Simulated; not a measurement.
Theory: DFT PBE, scalar-relativistic, plane waves, PAW. All cells share a 420 eV cutoff and Γ-centred k meshes spaced at most about 0.3 Å⁻¹ (about 0.25 or finer for metals, 2π included). No spin polarisation in the final relaxations.

All energies are static (0 K, no zero-point motion).

Two forms of Cr2B were relaxed alike.

1.

```cif
data_structure
_symmetry_space_group_name_H-M 'C2/m'
_symmetry_Int_Tables_number 12
_cell_length_a 5.4114
_cell_length_b 3.9185
_cell_length_c 3.1073
_cell_angle_alpha 90.000
_cell_angle_beta 111.989
_cell_angle_gamma 90.000
_cell_volume 61.10
loop_
_atom_site_label
_atom_site_type_symbol
_atom_site_symmetry_multiplicity
_atom_site_Wyckoff_symbol
_atom_site_fract_x
_atom_site_fract_y
_atom_site_fract_z
_atom_site_occupancy
Cr1 Cr 4 i 0.28858 0.00000 0.72689 1
B1 B 2 a 0.00000 0.00000 0.00000 1
```

2.

```cif
data_structure
_symmetry_space_group_name_H-M 'I4/mmm'
_symmetry_Int_Tables_number 139
_cell_length_a 3.5870
_cell_length_b 3.5870
_cell_length_c 4.8691
_cell_angle_alpha 90.000
_cell_angle_beta 90.000
_cell_angle_gamma 90.000
_cell_volume 62.65
loop_
_atom_site_label
_atom_site_type_symbol
_atom_site_symmetry_multiplicity
_atom_site_Wyckoff_symbol
_atom_site_fract_x
_atom_site_fract_y
_atom_site_fract_z
_atom_site_occupancy
Cr1 Cr 4 d 0.00000 0.50000 0.25000 1
B1 B 2 a 0.00000 0.00000 0.00000 1
```

**Question.** Which is lower in energy, and by how much?

**Answer.** Cell 1 is lower, by 66 meV/atom. Cell 1 has space group C2/m (No. 12), 10.2 Å³/atom and no gap on its mesh; cell 2 has space group I4/mmm (No. 139), 10.4 Å³/atom and no gap. Counting B atoms around Cr (those within 1.25 times the shortest such distance or 1.15 times the sum of covalent radii), cell 1 and cell 2 both have Cr 4. Even the lower one lies +0.07 eV/atom against the reference forms of the elements (uncorrected), so neither is stable at this level. Both come from invented guesses. A third cell relaxed alike, in I4/mcm (a cell as deposited in COD), lies 0.44 eV/atom below the lower of the two.

Trial moments died out on the coarse mesh in C2/m and I4/mmm; another magnetic start might hold. Cells relaxed within their symmetry can be saddle points. The C2/m cell of Cr2B came from shaking the I4/mmm one.

Wall time of the runs, where recorded: PBE single point (3 runs, 3 atoms), 1.9 to 8 s each; PBE cell relaxation (3 runs, 3 to 6 atoms), 86 s to 2.8 min each. They ran on one thread of Intel Xeon at 2.7 GHz. Launch command: `dft run input.yaml --threads 1 --pin off --max-ram 2560MiB --backend cpu --events-out ev --progress --plain --runs-dir out`. Each time covers all that its run computed. The hosts were shared, so the times are rough. The program was a development build.
